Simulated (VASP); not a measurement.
Runs of VASP 6.6.1 on Sb2Ru. The structure is orthorhombic, space group Pnnm (No. 58). The conventional cell has a = 5.951 Å, b = 6.674 Å, c = 3.179 Å, α = 90.00°, β = 90.00°, γ = 90.00°. Around Sb (site symmetry m) lie 3 Ru at 2.63 to 2.65 Å and 1 Sb at 2.86 Å. Ru (site symmetry 2/m) is surrounded by 6 Sb at 2.63 to 2.65 Å. 

```csv
task,level,potentials or basis,cell,cutoff (eV),gap on the mesh (eV),pressure (GPa),relaxed volume (Å³/atom),largest force (eV/Å)
relaxation of cell and atoms,AM05,"VASP PAW PBE potentials, release 64 (Sb, Ru_pv)",relaxed,600,none,0.0,20.89,0.01
relaxation of cell and atoms,PBEsol,"VASP PAW PBE potentials, release 64 (Sb, Ru_pv)",relaxed,600,none,0.0,(b),0.01
band structure,LDA,"VASP PAW LDA potentials, release 64 (Sb, Ru_pv)","Pnnm, 21.0 Å³/atom",520,-,(a),-,0.06
relaxation of cell and atoms,r2SCAN,"VASP PAW PBE potentials, release 64 (Sb, Ru_pv)",relaxed,600,0.16,0.0,21.49,-
```

Alike in all rows: no spin polarisation; k mesh 6 × 6 × 12; smearing methfessel-paxton 0.1 eV.

**Question.** Estimate the missing entries.

**Answer.** (a) -2.3; (b) 21.00.

Caveats: the PAW data sets were made with another functional, which shifts forces and pressure a little (some runs); spin-orbit coupling is left out, which moves the levels of the heavy elements (some runs).

A k mesh can miss the band edges, and the runs leave out spin-orbit coupling on Ru, Sb.

A gap of «none» marks a metal or a gap under the smearing width.

Runs at the PBE level aren't shown here.

Wall times with 6 atoms in the input: LDA band structure, 5 min; AM05 cell relaxation, 7.9 min; PBEsol cell relaxation, 9.9 min; r2SCAN cell relaxation, 35 min. They ran on 2 MPI ranks of AMD EPYC 9R45 (Zen 5) or Intel Xeon 6975P-C (Granite Rapids). Launch command: `mpirun -np 2 vasp_std > vasp.out`. The times give a sense of scale, and aren't a controlled comparison. The hosts were shared, so the times are rough.
